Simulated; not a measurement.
Input of a run:

The input input.yaml:

```yaml
crystal:
  lattice:
    - [3.63966418, 0.0, 0.0]
    - [-1.81983209, 3.1520416411, 0.0]
    - [0.0, 0.0, 6.05556247]
  atoms:
    - { symbol: Hf, position: [0.0, 0.0, 0.0] }
    - { symbol: S, position: [0.3333333333, 0.6666666667, 0.23604795] }
    - { symbol: S, position: [0.6666666667, 0.3333333333, 0.76395205] }
kpoints:
  mp_grid: { grid: [8, 8, 5] }
  band_path:
    path:
      - [0.0, 0.0, 0.0]
      - [0.5, 0.0, 0.0]
      - [0.3333333333, 0.3333333333, 0.0]
      - [0.0, 0.0, 0.0]
      - [0.0, 0.0, 0.5]
      - [0.5, 0.0, 0.5]
      - [0.3333333333, 0.3333333333, 0.5]
      - [0.0, 0.0, 0.5]
    npoints: 6
scf:
  occupations: { method: fermi_dirac, width: 0.05 }
hamiltonian:
  xc: pbesol
  pseudopotentials:
    kind: all_electron
    lapw: { basis_error: 0.002 }
    dirac_shells: { Hf: ["4p", "4d"], S: ["2p"] }
output:
  forces: true
  stress: true
  eigenvalues: true
```

Potentials or basis: all-electron LAPW, inner shells corrected to Dirac's equation.

Run with:

```bash
$ dft run input.yaml --threads 2 --pin off --max-ram 8192MiB --backend cpu --events-out ev --progress --plain --runs-dir out
```

Task: What does it give for the pressure?

Result: -1.4 GPa.

Task: Predict the band gap on the k mesh.

Result: 1.11 eV, indirect (least direct gap 1.84 eV).

Task: Predict the largest force.

Result: 0.009 eV/Å.

Task: Predict the band gap along the path.

Result: 1.09 eV, indirect (least direct gap 1.90 eV).

Forces on the atoms (eV/Å):
```
Hf   0.000  0.000  0.000
S    0.000  0.000 -0.009
S    0.000  0.000  0.009
```

Caveat: spin-orbit coupling is left out, which moves the levels of the heavy elements; this functional lacks dispersion, which binds the layers, so the pressure and a relaxed spacing across them are unreliable.

**Experimental background.**

“Stress-Tuned Optical Transitions in Layered 1T-MX2 (M= Hf, Zr, Sn; X= S, Se) Crystals”, 2022, arxiv:2210.12074 quotes, for a bulk crystal of HfS2: band gap 1.96 eV (indirect).

A measured gap of HfS2 is 1.96 eV (indirect; quoted in “Stress-Tuned Optical Transitions in Layered 1T-MX2 (M= Hf, Zr, Sn; X= S, Se) Crystals”, 2022, arxiv:2210.12074); the calculated 1.09 eV misses it by -0.87 eV. Spin-orbit coupling on Hf is left out. The value is that of PBEsol, without temperature or zero-point motion. Semilocal functionals fall short of measured gaps as a rule. The cell is a database's relaxed one, not the measured one, which moves gaps too.

The PBEsol band structure behind this (3 atoms in its input) took 23 s of wall time on 2 threads of Intel Xeon at 2.5 GHz (Skylake/Cascade Lake), with a peak memory of 0.41 GiB. The host was shared with other jobs. The program was a development build.
